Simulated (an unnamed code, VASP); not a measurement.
Two plane-wave programs on Sb

The input INCAR:

```
SYSTEM = Sb
ALGO = Normal
EDIFF = 1E-6
EDIFFG = -0.01
ENCUT = 600
GGA = RP
IBRION = 2
ISIF = 3
ISMEAR = -1
IVDW = 12
LASPH = .True.
LCHARG = .False.
LREAL = .False.
LWAVE = .False.
NELM = 80
NSW = 60
PREC = Accurate
SIGMA = 0.05
```

Contents of KPOINTS:

```
k-points
0
Gamma
  10 10 10
  0 0 0
```

The input POSCAR:

```
Sb
1.0
    0.0000000000      2.3712425216      2.3712425216
    2.3712425216      0.0000000000      2.3712425216
    2.3712425216      2.3712425216      0.0000000000
Sb
1
Direct
    0.0000000000      0.0000000000      0.0000000000
```

The input input.yaml:

```yaml
crystal:
  lattice:
    - [0.0, 2.3712425216, 2.3712425216]
    - [2.3712425216, 0.0, 2.3712425216]
    - [2.3712425216, 2.3712425216, 0.0]
  atoms:
    - { symbol: Sb, position: [0.0, 0.0, 0.0] }
hamiltonian:
  xc: rpbe
  pseudopotentials: { kind: paw }
  dispersion: d3bj
kpoints:
  mp_grid: { grid: [10, 10, 10] }
scf:
  occupations: { method: fermi_dirac, width: 0.05 }
output:
  forces: true
  stress: true
  eigenvalues: true
relax:
  f_tol: 0.01
  max_steps: 40
  cell: { stress_tol: 0.05 }
```

This isn't the form of Sb at room conditions, which is rhombohedral.

Alike in both runs: task relaxation of cell and atoms; functional RPBE; dispersion D3(BJ); k mesh 10 × 10 × 10; occupations fermi-dirac, width 0.05 eV; no spin polarisation.

|  | VASP | unnamed code |
| --- | --- | --- |
| version | VASP 6.6.1 | unnamed code |
| potentials or method | VASP PAW PBE potentials, release 64 (Sb) | unnamed-code PAW |
| plane-wave cutoff (eV) | 600 | 420 |
| valence electrons in the cell | 5 | 15 |

The unnamed code gave:

```
gap on the k mesh at the Fermi level, each at its own relaxed structure (eV) : none
relaxed volume (Å³/atom)                                                     : 19.94
relaxed cell length with the largest relative difference (Å)                 : 3.044
energy change over the relaxation (meV/atom)                                 : -624
```

Q: What did VASP give for the same quantities?

A: gap on the k mesh at the Fermi level, each at its own relaxed structure (eV): none; relaxed volume (Å³/atom): 19.93; relaxed cell length with the largest relative difference (Å): 3.043; energy change over the relaxation (meV/atom): -632.

A gap of «none» marks a metal or a gap that the smearing closes. The two sets of potentials don't hold the same shells in valence.

Caveats: the volume moved by over 15 %; pairwise dispersion overbinds metals, which lowers pressure and volume; the PAW data sets were made with another functional, which shifts forces and pressure a little (VASP); the plane-wave basis is chosen anew once the cell has moved, so the energies of steps on either side of that aren't comparable (unnamed code); the PAW data sets come from PBE, with cores solved anew for the run's functional, which leaves a small shift of forces and pressure (unnamed code). Spin-orbit coupling is left out, which matters for the levels of Sb.

How long it took:

|  | VASP | unnamed code |
| --- | --- | --- |
| wall time | not given | 3.5 s |
| run on | 1 core | 2 threads |
| processor | AMD EPYC 7R13 | Intel Xeon Platinum 8259CL (Skylake/Cascade Lake) |
| launch command | `mpirun -np 1 vasp_std > vasp.out` | `dft run input.yaml --threads 2 --pin off --max-ram 5632MiB --backend cpu --events-out ev --progress --plain --runs-dir out` |

Each time is that of a single run on a host shared with other jobs, which can slow it. The unnamed code's time covers its whole relaxation, of 6 steps. The unnamed code was a development build.
